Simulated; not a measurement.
Fe, DFT, PBEsol, PAW with the program's default frozen-core files, scalar-relativistic, run on 1 thread of Intel(R) Xeon(R) Platinum 8488C (Sapphire Rapids) on a shared host.

The cell is the one relaxed in the Materials Project (mp-1271198), not relaxed further here; entries there can be hypothetical. The listed cell was then made from it by scaling, straining or moving an atom.

Command: `dft run input.yaml --threads 1 --pin off --max-ram 3072MiB --backend cpu --events-out ev --progress --plain --runs-dir out`

```yaml
crystal:
  lattice:
    - [2.4153734936, 0.0, 0.0]
    - [1.2012560615, 2.3586740141, 0.0]
    - [0.0072576999, -0.0001609533, 4.1448941517]
  atoms:
    - { symbol: Fe, position: [0.86300463, 0.77051534, 0.7500009], spin: 3.0 }
    - { symbol: Fe, position: [0.13699537, 0.22948466, 0.2499991], spin: 3.0 }
magnetization:
  spin_polarized: true
kpoints:
  mp_grid: { grid: [19, 17, 10] }
scf:
  occupations: { method: fermi_dirac, width: 0.05 }
hamiltonian:
  xc: pbesol
  pseudopotentials: { kind: paw }
output:
  forces: true
  stress: true
  eigenvalues: true
  efg: { contact_densities: true }
```

Task: How large is the problem that the program sets up?

Result: 1616 irreducible k-points, 451 plane waves at Γ, 23 bands.

Task: About how long does it take, and how much memory does it use?

Result: 110 s of wall time for 11 SCF iterations, with a peak of 1.5 GiB. Times on shared machines scatter by tens of per cent.
